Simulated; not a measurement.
A surface is cut from this relaxed crystal of ScAl:

```cif
data_structure
_symmetry_space_group_name_H-M 'P 1'
_symmetry_Int_Tables_number 1
_cell_length_a 3.3444
_cell_length_b 3.3444
_cell_length_c 3.3444
_cell_angle_alpha 90.000
_cell_angle_beta 90.000
_cell_angle_gamma 90.000
_cell_volume 37.41
loop_
_atom_site_label
_atom_site_type_symbol
_atom_site_fract_x
_atom_site_fract_y
_atom_site_fract_z
_atom_site_occupancy
Sc1 Sc 0.50000 0.50000 0.50000 1
Al1 Al 0.00000 0.00000 0.00000 1
```

Miller indices refer to the conventional cell of Pm-3m (No. 221), a = 3.344 Å, b = 3.344 Å, c = 3.344 Å, α = 90.00°, β = 90.00°, γ = 90.00°.

Consider the (100) slab of 7 planes, 10.0 Å thick with 15 Å of vacuum as cut; outer planes Al (top) and Al (bottom), all atoms relaxed.

Method: DFT PBEsol, scalar-relativistic, plane waves, PAW. Settings: cutoff 420 eV, Γ-centred mesh 10×10×1 on the computed 7-atom cell, Gaussian smearing of 0.10 eV; no spin polarisation. The cell repeats along c with a dipole correction in the vacuum.

The slab isn't stoichiometric (Sc3Al4), so its surface energy depends on the chemical potentials; it is given with the excess atoms taken from the element's standard state, a limit at which the compound may itself be unstable, so the figure can be too low. The work function read from the bulk's Fermi level differs by 0.23 eV, so the slab's middle doesn't match the bulk reference (too thin, or relaxed to another structure or magnetic state).

Question: Estimate the surface energy with the excess atoms taken from the elements.

Answer: 1.25 J/m².

Question: Give the work function.

Answer: 3.82 eV.

Question: The top two planes lie 1.672 Å apart in the bulk. How does relaxation change this?

Answer: The spacing becomes 1.529 Å (-8.6 %).

Time and hardware: 6 of the runs behind this took 0.42 to 38 s of wall time each (median 8.2 s), on 1 to 4 threads of various AMD EPYC and Arm Neoverse processors (where recorded). For example: PBEsol cell relaxation (2 atoms), 5.8 s on 2 threads; PBEsol single point (2 runs, 2 to 7 atoms), 1.6 to 14 s each on one thread; PBEsol relaxation (7 atoms), 38 s on one thread. Each time covers all that its run computed. Some hosts were shared, so the times are rough. The program was a development build.
